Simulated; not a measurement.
Runs of the program on Cl. The structure is orthorhombic, space group Cmce (No. 64). Conventional cell: a = 6.290 Å, b = 4.500 Å, c = 8.210 Å, α = 90.00°, β = 90.00°, γ = 90.00°. Cl (site symmetry m) has 1 Cl at 2.02 Å as nearest neighbours.

```tsv
level	potentials or basis	cutoff (eV)	gap on the mesh (eV)	pressure (GPa)	relaxed volume (Å³/atom)
PBE+D4	built-in PAW	420	2.19	0.0	(c)
PBE	built-in PAW earlier set	900	2.29	0.0	(b)
PBE	built-in PAW	420	2.30	0.0	35.43
PBE+D3(BJ)	built-in PAW	420	(a)	0.0	27.15
PBE	JTH PAW	930	2.29	0.0	35.51
```

Alike in all rows: task relaxation of cell and atoms; no spin polarisation; cell relaxed; k mesh 7 × 7 × 4; smearing fermi-dirac 0.05 eV.

Fill in the values left out.

(a) 2.20; (b) 35.60; (c) 27.03.

Caveats: odd divisions of the mesh miss points on the zone boundary, where band edges often lie, so the gap on the mesh can be too wide; the plane-wave basis is chosen anew once the cell has moved, so the energies of steps on either side of that aren't comparable; the volume moved by over 15 % (some runs).

A k mesh can miss the band edges.

Wall-clock times with 4 atoms in the input: PBE+D3(BJ) cell relaxation, 27 s; PBE+D4 cell relaxation, 29 s; PBE cell relaxation (3 runs), 36 to 91 s each. They ran on 2 threads of AMD EPYC 7R32 (Zen 2). Each time covers all that its run computed. The hosts were shared, so the times are rough. The program was a development build.
